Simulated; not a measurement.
Set up this calculation, as the native input.

| Item | Value |
| --- | --- |
| Task | relaxation of cell and atoms |
| Functional | PBEsol |
| Potentials or basis | all-electron LAPW, scalar-relativistic |
| Basis error allowed | 0.001 eV/atom |
| k mesh | 7 × 10 × 10 |
| Occupations | fermi-dirac, width 0.05 eV |
| Spin | no spin polarisation |
| Target pressure | 5 GPa |

TiSi:

```
Ti Si
1.0
     3.79895    0.00000    0.00000
     0.00000    1.80670    2.13948
     0.00000   -1.80670    2.13948
Ti Si
1 1
Direct
  0.00000 0.04484 0.04484
  0.50000 0.55666 0.55666
```

The cell comes from a database or a generator and needn't be the stable form of this composition.

The input as run:

input.yaml

```yaml
crystal:
  lattice:
    - [3.798949, 0.0, 0.0]
    - [0.0, 1.806697, 2.139481]
    - [0.0, -1.806697, 2.139481]
  atoms:
    - { symbol: Ti, position: [0.0, 0.044836, 0.044836] }
    - { symbol: Si, position: [0.5, 0.556664, 0.556664] }
kpoints:
  mp_grid: { grid: [7, 10, 10] }
scf:
  occupations: { method: fermi_dirac, width: 0.05 }
hamiltonian:
  xc: pbesol
  pseudopotentials: { kind: all_electron, lapw: { basis_error: 0.001 } }
output:
  forces: true
  stress: true
relax:
  f_tol: 0.02
  max_steps: 60
  cell: { p_target: 5 }
```

Potentials or basis: all-electron LAPW, scalar-relativistic.

Command:

```sh
$ dft run input.yaml --threads 1 --pin off --max-ram 3072MiB --backend cpu --events-out ev --progress --plain --runs-dir out
```

It gave:

The relaxed volume is 13.65 Å³/atom, the relaxed cell is a = 3.778 Å, b = 2.699 Å, c = 2.699 Å, α = 82.56°, β = 90.00°, γ = 90.00° and the space group after relaxing (to 0.05 Å) is Cmmm (No. 65). The energy change on relaxing (the enthalpy is what falls) is -2.4 meV/atom and the ionic steps are 7. The pressure after relaxing is 5.0 GPa.

Run time: 3.2 min on 1 thread of Intel(R) Xeon(R) Processor @ 2.50GHz (Skylake/Cascade Lake), on a shared host, peak memory 0.39 GiB.
